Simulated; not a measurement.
TlCu2S2 (Thalcusite): relaxation of cell and atoms with PBEsol+D4

Crystal: TlCu2S2 (Thalcusite).

```
Tl Cu S
1.0
    -1.88855    1.88855    6.68955
     1.88855   -1.88855    6.68955
     1.88855    1.88855   -6.68955
Tl Cu S
1 2 2
Direct
  0.00000 0.00000 0.00000
  0.25000 0.75000 0.50000
  0.75000 0.25000 0.50000
  0.64000 0.64000 0.00000
  0.36000 0.36000 0.00000
```

* Program: an electronic-structure code
* Task: relaxation of cell and atoms
* Functional: PBEsol
* Dispersion: D4
* Potentials or basis: built-in PAW
* Cutoff: 420 eV (not typed: the program's choice for these potentials)
* k mesh: 7 × 7 × 7
* Occupations: fermi-dirac, width 0.05 eV
* Spin: no spin polarisation

The relaxed volume is 17.68 Å³/atom, the relaxed cell is a = 7.094 Å, b = 7.094 Å, c = 7.094 Å, α = 150.11°, β = 150.11°, γ = 42.77° and the space group after relaxing (to 0.05 Å) is I4/mmm (No. 139). The energy gained by relaxing is 40.6 meV/atom and the ionic steps are 6. The pressure after relaxing is 0.0 GPa. The band gap on the k mesh is none (metal or under the smearing width).

Step by step:
| step | energy change (eV) | largest force (eV/Å) | volume (Å³) |
| --- | --- | --- | --- |
| 1 | 0.0000 | 0.9783 | 95.44 |
| 2 | -0.1588 | 0.5419 | 91.01 |
| 3 | -0.2028 | 0.1019 | 87.47 |
| 4 | -0.2053 | 0.0118 | 88.46 |
| 5 | -0.2054 | 0.0008 | 88.39 |
| 6 | -0.2030 | 0.0006 | 88.39 |

Final structure:
```yaml
crystal:
  lattice:
    - [-1.82908, 1.82908, 6.60509]
    - [1.82908, -1.82908, 6.60509]
    - [1.82908, 1.82908, -6.60509]
  atoms:
    - { symbol: Tl, position: [0.00000, 0.00000, 0.00000] }
    - { symbol: Cu, position: [0.25000, 0.75000, 0.50000] }
    - { symbol: Cu, position: [0.75000, 0.25000, 0.50000] }
    - { symbol: S, position: [0.64334, 0.64334, 0.00000] }
    - { symbol: S, position: [0.35666, 0.35666, 0.00000] }
```

Levels at points of the mesh, in eV from the Fermi level:
```csv
k point,band 29,band 30,band 31,band 32,band 33,band 34
"(0.00, 0.00, 0.00)",-1.45,-0.41,0.05,0.05,2.33,4.58
```

Wall time 28 s on 2 threads of Arm Neoverse V2, with other jobs on the host, peak memory 0.46 GiB.

Caveat: the plane-wave basis is chosen anew once the cell has moved, so the energies of steps on either side of that aren't comparable; the run has no spin polarisation; pairwise dispersion overbinds metals, which lowers pressure and volume; the PAW data sets come from PBE, with cores solved anew for the run's functional, which leaves a small shift of forces and pressure. With open d or f shells a metallic result of PBEsol can be an artefact of self-interaction; +U or a hybrid may open a gap.
